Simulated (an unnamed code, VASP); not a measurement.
**AgBr: VASP beside the unnamed code**

The input INCAR:

```
PREC     = Accurate       # precision mode
ENCUT    = 520            # plane-wave cutoff, eV
EDIFF    = 1E-6           # SCF threshold, eV
ISMEAR   = 0              # smearing method
SIGMA    = 0.15           # smearing width, eV
LREAL    = F              # projectors in reciprocal space
LASPH    = T              # aspherical terms in the spheres
NELM     = 100            # most SCF steps
ALGO     = Normal         # electronic algorithm
ISIF     = 2              # what is computed and relaxed
LWAVE    = F              # write WAVECAR
LCHARG   = F              # write CHGCAR
GGA      = PS             # functional
NBANDS   = 16             # bands
```

The input KPOINTS:

```
regular mesh
0
Gamma
  14 14 14
```

POSCAR

```
AgBr
1.0
    3.6040670000      0.0000000000      0.0000000000
    0.0000000000      3.6040670000      0.0000000000
    0.0000000000      0.0000000000      3.6040670000
Ag Br
1 1
Direct
    0.0000000000      0.0000000000      0.0000000000
    0.5000000000      0.5000000000      0.5000000000
```

Input for the unnamed code:

```yaml
crystal:
  lattice:
    - [3.604067, 0.0, 0.0]
    - [0.0, 3.604067, 0.0]
    - [0.0, 0.0, 3.604067]
  atoms:
    - { symbol: Ag, position: [0.0, 0.0, 0.0] }
    - { symbol: Br, position: [0.5, 0.5, 0.5] }
basis:
  ecutwfc: 420
kpoints:
  mp_grid: { grid: [14, 14, 14] }
hamiltonian:
  xc: pbesol
scf:
  occupations: { method: gaussian, width: 0.15 }
output:
  forces: true
  stress: true
  eigenvalues: true
```

Measurements of this composition are mostly on another form, of space group No. 225.

Alike in both runs: task single point; functional PBEsol; k mesh 14 × 14 × 14; occupations gaussian, width 0.15 eV; no spin polarisation.

|  | VASP | unnamed code |
| --- | --- | --- |
| version | VASP 6.6.1 | unnamed code |
| potentials or method | VASP PAW PBE potentials, release 64 (Ag, Br) | scalar-relativistic, plane waves, PAW |
| plane-wave cutoff (eV) | 520 | 420 |
| valence electrons in the cell | 18 | 26 |

```csv
,VASP,unnamed code,unnamed code less VASP
gap on the k mesh at the Fermi level (eV),none,none,-
pressure (GPa),-4.1,-4.1,+0.03
```

A gap of «none» marks a metal or a gap that the smearing closes. The functional is the same, so the differences come from potentials, cutoffs and numerics. The two sets of potentials don't hold the same shells in valence.

Caveats: the PAW data sets were made with another functional, which shifts forces and pressure a little (VASP).

Time and hardware:

- unnamed code: 8.7 s of wall time on 1 thread of an Arm Neoverse N1, started by `dft run input.yaml --threads 1 --pin off --max-ram 1228MiB --backend cpu --events-out ev --progress --plain --runs-dir out`.

Each run was timed once on a host shared with other jobs, which can slow it. A run may also have computed things that aren't shown. The unnamed code was a development build.
